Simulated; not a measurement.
Which way does CaBr2 + CdF2 ⇌ CaF2 + CdBr2 run?

Plane-wave DFT with scalar-relativistic PAW potentials, cutoff 500 eV, Γ-centred meshes chosen by cell and gap, Gaussian smearing with energies taken to zero width. Every cell was relaxed (cell and atoms) in a run of its own, within the symmetry of its start. Functional: r2SCAN.

Total energies hold large constants for each element; a whole number of eV per atom of each element is taken off below, which cancels in a balanced reaction.

| compound | lowest structure computed | structures tried | V (Å³/atom) | gap on mesh (eV) | E (eV per formula unit, common shift removed) |
| --- | --- | --- | --- | --- | --- |
| CaBr2 | Pnnm | 2 | 33.03 | 5.17 | -6.3066 |
| CdF2 | Fm-3m | 1 | 13.04 | 3.79 | -7.3781 |
| CaF2 | Fm-3m | 6 | 13.41 | 8.03 | -12.1197 |
| CdBr2 | R-3m | 2 | 30.48 | 3.52 | -3.0971 |

Question: Work out the reaction energy at 0 K.

Answer: ΔE = E(CaF2) + E(CdBr2) − E(CaBr2) − E(CdF2) = -1.532 eV, or -148 kJ per mole of reaction (-255 meV/atom). The right side is lower: Ca takes F and Cd takes Br. Pauling's electronegativities (Ca 1.0, Cd 1.69; Br 2.96, F 3.98) would pair Ca with F, the most ionic bond; the result follows that. All four are computed as solids; where they are solids at ordinary conditions entropy changes little. A lower structure that wasn't tried would shift the value, and mixed crystals may lie lower than either side.

Each cell of CdBr2 holds layers, and r2SCAN describes their binding at middle range but leaves out its long-range dispersion part.

Run times: 4 timed runs behind this (r2SCAN cell relaxation; inputs of 3 to 6 atoms) took 4 s to 2.4 min of wall time each, on 1 to 8 threads of various AMD EPYC, Arm Neoverse and Intel Xeon processors. Launch command of the longest: `dft run input.yaml --threads 1 --pin off --max-ram 2560MiB --backend cpu --events-out ev --progress --plain --runs-dir out`. The hosts were shared with other jobs. The program was a development build.
